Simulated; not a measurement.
**SnS: response to a displaced atom**

SnS is deformed so: atom 1 (Sn) moved by (0.141, 0.141, 0.000) Å. What stress and forces result, by LAPW, PAW and all-electron datasets made for the crystal?

Program: an electronic-structure code. Level of theory: DFT PBE, scalar-relativistic. These are calculated values, not measurements.

1 further run of the same task is left out (it didn't finish).

## (1) The structure to begin with

It takes space group Fm-3m (No. 225, cubic). The conventional cell has a = 5.800 Å, b = 5.800 Å, c = 5.800 Å, α = 90.00°, β = 90.00°, γ = 90.00°. Sn (site symmetry m-3m) is surrounded by 6 S at 2.90 Å. S (site symmetry m-3m) is surrounded by 6 Sn at 2.90 Å.

Structure file:

```xyz
2
Lattice="0.0000 2.9000 2.9000 2.9000 0.0000 2.9000 2.9000 2.9000 0.0000" Properties=species:S:1:pos:R:3 pbc="T T T"
Sn    2.9000    2.9000    2.9000
S     0.0000    0.0000    0.0000
```

Atoms are numbered in the order of the input: Sn1, S2.

## (2) The deformed structure

Space group Fm-3m before, Imm2 after.

## (3) LAPW, all electrons

The input, input.yaml:

```yaml
crystal:
  lattice:
    - [0.0, 2.9, 2.9]
    - [2.9, 0.0, 2.9]
    - [2.9, 2.9, 0.0]
  atoms:
    - { symbol: Sn, position: [0.5, 0.5, 0.5487658621] }
    - { symbol: S, position: [0.0, 0.0, 0.0] }
kpoints:
  mp_grid: { grid: [9, 9, 9] }
scf:
  occupations: { method: fermi_dirac, width: 0.03 }
hamiltonian:
  xc: pbe
  pseudopotentials: { kind: all_electron, lapw: { basis_error: 0.0005 } }
output:
  forces: true
  stress: true
  eigenvalues: true
```

On the command line:

```
$ dft run input.yaml --threads 1 --pin off --max-ram 2048MiB --backend cpu --events-out ev --progress --plain --runs-dir out
```

The log of the run (excerpt; [...] marks lines left out):

```text
LAPW: plane waves up to 7.554 Å⁻¹, error target 5.0e-4 eV per atom; small_component_spin mean_spin; S in spheres of 1.220 Å, 14 of its electrons in bands, Dirac shells []; Sn in spheres of 1.542 Å, 22 of its electrons in bands, Dirac shells []
[...]
Pseudopotentials: kind: all_electron
Pseudopotential: Sn, LAPW, valence charge 22, Koelling and Harmon's equation, gaussian nucleus
Pseudopotential: S, LAPW, valence charge 14, Koelling and Harmon's equation, gaussian nucleus
Functional definition: PBE
[...]
Crystal: 2 atoms, lattice volume = 48.778 Å³
Basis set: ecut = 217.43298042283533 eV, 339 PW (Γ), exchange–correlation at level 2
Bands: 22, of which v1, the nominal top of the filled ones, is band 18 counted from 1 (17 counted from 0)
Symmetry: 4 space group operations
Space group: Imm2 (ITA 44), of the structure as read, at distance tolerance 3.7e-5 Å
k-points: 125 of 729 (time reversal used)
[...]
SCF iter   1: F=—  HF=-178953.250206 eV  |F-HF|=—  |Δ(HF+E_count)|=         —  Δρ=3.13e-2  dr2=1.04e0  ethr=2.88e-3  ⟨swp⟩=2.0  Hψ=18056  notcnv=0
[...]
the basis was enlarged: its passes take 182.3 KiB over the memory plan, 1 of 1 planned eigensolver slots
[...]
SCF iter   7: F=-178952.924020 eV  HF=-178952.924020 eV  |F-HF|=3.26e-8  |Δ(HF+E_count)|=   8.35e-8  Δρ=1.01e-5  dr2=7.93e-8  ethr=3.77e-9  ⟨swp⟩=3.0  Hψ=8599  notcnv=0
[...]
SCF converged after 7 iterations
Free energy (F): -178952.924020 eV
[...]
E sigma→0 (E₀):  -178952.924019 eV
Entropy (-TS):   -0.000000 eV (-0.000 meV/atom)
Fermi energy:    10.925686 eV
[...]
--- Forces (eV/Å), atoms counted from 1 ---
  atom   1  Sn    -0.06918280    -0.06918280     0.00000000
  atom   2  S      0.06910331     0.06910331     0.00000000
[...]
--- Stress (GPa, compression-positive) ---
        2.249568       0.281600      -0.000000
        0.281600       2.249568       0.000000
       -0.000000       0.000000       1.718049
  P = ⅓ Tr σ = 2.0724 GPa (20.724 kbar)
--- Band table (eV; the first three rows and the last of 125) ---
  k-point 0: bands = ["-195.1822", "-139.9652", "-139.9598", "-139.9591", "-118.9521", "-74.7441", "-74.7382", "-74.7379", "-10.9769", "-10.9768", "-10.9734", "-10.9703", "-10.9685", "-3.4148", "5.8631", "7.9506", "8.0707", "8.0717", "15.0858", "15.1074", "15.4999", "16.5699"]
[...]
```

Run time: 42 s. Hardware: 1 thread of Arm Neoverse V1, shared host; peak memory 0.4 GiB.

This run gives: pressure 2.07 GPa; gap on the k mesh 0.71 eV (an odd mesh misses the zone boundary); largest force 0.098 eV/Å.

## (4) PAW with frozen cores

input.yaml, as its differences from that of step 3:

```diff
@@ -14,3 +14,3 @@
   xc: pbe
-  pseudopotentials: { kind: all_electron, lapw: { basis_error: 0.0005 } }
+  pseudopotentials: { kind: paw }
 output:
@@ -19 +19,2 @@
   eigenvalues: true
+  efg: { contact_densities: true }
```

On the command line:

```
$ dft run input.yaml --threads 1 --pin off --max-ram 2048MiB --backend cpu --events-out ev --progress --plain --runs-dir out
```

The log of the run (excerpt; [...] marks lines left out):

```text
Sn: output.efg is read without spin–orbit coupling, which moves field gradients at and beside such atoms by some per cent and up to a factor of two; PAW files take it under magnetization.noncollinear and magnetization.spin_orbit
[...]
Pseudopotentials: kind: paw
Pseudopotential: Sn, paw, valence charge 14, recommended cutoff 420 eV (normal)
Pseudopotential: S, paw, valence charge 6, recommended cutoff 420 eV (normal)
[... 1 set-up line as earlier in the session ...]
[...]
Crystal: 2 atoms, lattice volume = 48.778 Å³
Basis set: ecut = 420 eV, 941 PW (Γ), exchange–correlation on 60×60×60 points (8 copies of the dense FFT grid, shifted against one another)
Bands: 14, of which v1, the nominal top of the filled ones, is band 10 counted from 1 (9 counted from 0)
[... 2 set-up lines as earlier in the session ...]
[...]
--- Forces (eV/Å), atoms counted from 1 ---
  atom   1  Sn    -0.06931886    -0.06931886     0.00000000
  atom   2  S      0.06930599     0.06930599     0.00000000
[...]
--- Stress (GPa, compression-positive) ---
        2.248347       0.281271      -0.000000
        0.281271       2.248347       0.000000
       -0.000000       0.000000       1.715730
  P = ⅓ Tr σ = 2.0708 GPa (20.708 kbar)
--- PAW observables at the nuclei: V_zz in 10²¹ V/m², potentials from the cell's mean, atoms counted from 1 ---
  atom   1  Sn V_zz =    +1.796051   η = 0.3997   by run symmetry: allowed
            electrostatic potential = -8171.338111 V   contact ρ = 1236491.492178 e/Å³
  atom   2  S  V_zz =    +0.601543   η = 0.3119   by run symmetry: allowed
            electrostatic potential = -1635.184216 V   contact ρ = 19771.834499 e/Å³
--- Band table (eV; the first three rows and the last of 125) ---
  k-point 0: bands = ["-12.9535", "-12.9534", "-12.9495", "-12.9469", "-12.9444", "-5.3955", "3.8823", "5.9703", "6.0905", "6.0915", "13.1049", "13.1267", "13.5193", "14.5895"]
[...]
```

It took 9.7 s on 1 thread of Arm Neoverse V1, shared host; peak memory 0.43 GiB.

In short: pressure 2.07 GPa; gap on the k mesh 0.71 eV (an odd mesh misses the zone boundary); largest force 0.098 eV/Å; Vzz Sn1 1.80 (η = 0.40), S2 0.60 (η = 0.31) (10²¹ V/m²).

## (5) All-electron PAW on datasets made for the crystal

input.yaml, as its differences from that of step 4:

```diff
@@ -14,3 +14,3 @@
   xc: pbe
-  pseudopotentials: { kind: paw }
+  pseudopotentials: { kind: all_electron, datasets: crystal }
 output:
```

On the command line:

```
$ dft run input.yaml --threads 1 --pin off --max-ram 2048MiB --backend cpu --events-out ev --progress --plain --runs-dir out
```

The log of the run (excerpt; [...] marks lines left out):

```text
[...]
Sn: output.efg is read without spin–orbit coupling, which moves field gradients at and beside such atoms by some per cent and up to a factor of two; PAW files take it under magnetization.noncollinear and magnetization.spin_orbit
[...]
[... 1 set-up line as earlier in the session ...]
Pseudopotential: Sn, paw, valence charge 14, recommended cutoff 260 eV (normal), Koelling and Harmon's equation, gaussian nucleus
Pseudopotential: S, paw, valence charge 6, recommended cutoff 260 eV (normal), Koelling and Harmon's equation, gaussian nucleus
[... 1 set-up line as earlier in the session ...]
[...]
Crystal: 2 atoms, lattice volume = 48.778 Å³
Basis set: ecut = 260 eV, 459 PW (Γ), exchange–correlation on 48×48×48 points (8 copies of the dense FFT grid, shifted against one another)
Bands: 14, of which v1, the nominal top of the filled ones, is band 10 counted from 1 (9 counted from 0)
[... 1 set-up line as earlier in the session ...]
[...]
--- Forces (eV/Å), atoms counted from 1 ---
  atom   1  Sn    -0.06927246    -0.06927246     0.00000000
  atom   2  S      0.06927404     0.06927404     0.00000000
[...]
--- Stress (GPa, compression-positive) ---
        2.250108       0.281555      -0.000000
        0.281555       2.250108       0.000000
       -0.000000       0.000000       1.718158
  P = ⅓ Tr σ = 2.0728 GPa (20.728 kbar)
--- PAW observables at the nuclei: V_zz in 10²¹ V/m², potentials from the cell's mean, atoms counted from 1 ---
  atom   1  Sn V_zz =    +1.829893   η = 0.3629   by run symmetry: allowed
            electrostatic potential = -8171.279723 V   contact ρ = 1236403.567844 e/Å³
  atom   2  S  V_zz =    +0.603426   η = 0.3041   by run symmetry: allowed
            electrostatic potential = -1635.096628 V   contact ρ = 19789.939554 e/Å³
--- Band table (eV; the first three rows and the last of 125) ---
  k-point 0: bands = ["-10.9767", "-10.9767", "-10.9733", "-10.9702", "-10.9684", "-3.4147", "5.8632", "7.9507", "8.0708", "8.0718", "15.0860", "15.1076"]
[...]
```

It took 20 s on 1 thread of Arm Neoverse V1, shared host; peak memory 0.55 GiB.

This run gives: pressure 2.07 GPa; gap on the k mesh 0.71 eV (an odd mesh misses the zone boundary); largest force 0.098 eV/Å; Vzz Sn1 1.83 (η = 0.36), S2 0.60 (η = 0.30) (10²¹ V/m²).

## (6) Stress and forces compared

Stress (GPa, compression positive):

| method | xx | yy | zz | yz | xz | xy |
| --- | --- | --- | --- | --- | --- | --- |
| LAPW | 2.25 | 2.25 | 1.72 | 0.00 | 0.00 | 0.28 |
| PAW | 2.25 | 2.25 | 1.72 | 0.00 | 0.00 | 0.28 |
| crystal datasets | 2.25 | 2.25 | 1.72 | 0.00 | 0.00 | 0.28 |

Forces (eV/Å):

| atom | LAPW x | LAPW y | LAPW z | PAW x | PAW y | PAW z | crystal datasets x | crystal datasets y | crystal datasets z |
| --- | --- | --- | --- | --- | --- | --- | --- | --- | --- |
| Sn1 | -0.069 | -0.069 | 0.000 | -0.069 | -0.069 | 0.000 | -0.069 | -0.069 | 0.000 |
| S2 | 0.069 | 0.069 | 0.000 | 0.069 | 0.069 | 0.000 | 0.069 | 0.069 | 0.000 |

```
          method  pressure (GPa)  gap on the k mesh (eV)  largest force (eV/Å)  Vzz Sn1 (10²¹ V/m²)  Vzz S2 (10²¹ V/m²)  SCF cycles, all passes   time
            LAPW            2.07                    0.71                 0.098                    –                   –                       7   42 s
             PAW            2.07                    0.71                 0.098                 1.80                0.60                       6  9.7 s
crystal datasets            2.07                    0.71                 0.098                 1.83                0.60                       8   20 s
```

## (7) Summary of results

| quantity | value |
| --- | --- |
| pressure | LAPW 2.07, PAW 2.07, crystal datasets 2.07 GPa |
| largest shear or deviatoric stress (LAPW) | 0.35 GPa |
| force on Sn1 along the move | -0.098 eV/Å |

**Reading.** Sn1 feels a force against its move, a stiffness of 0.49 eV/Å² with all periodic images moving together. No run of the undeformed cell stands beside it, so the pressure holds what the given cell had before the change. PAW: stress within 0.01 GPa of LAPW, forces within 1 meV/Å. Crystal datasets: stress within 0.01 GPa of LAPW, forces within 1 meV/Å.
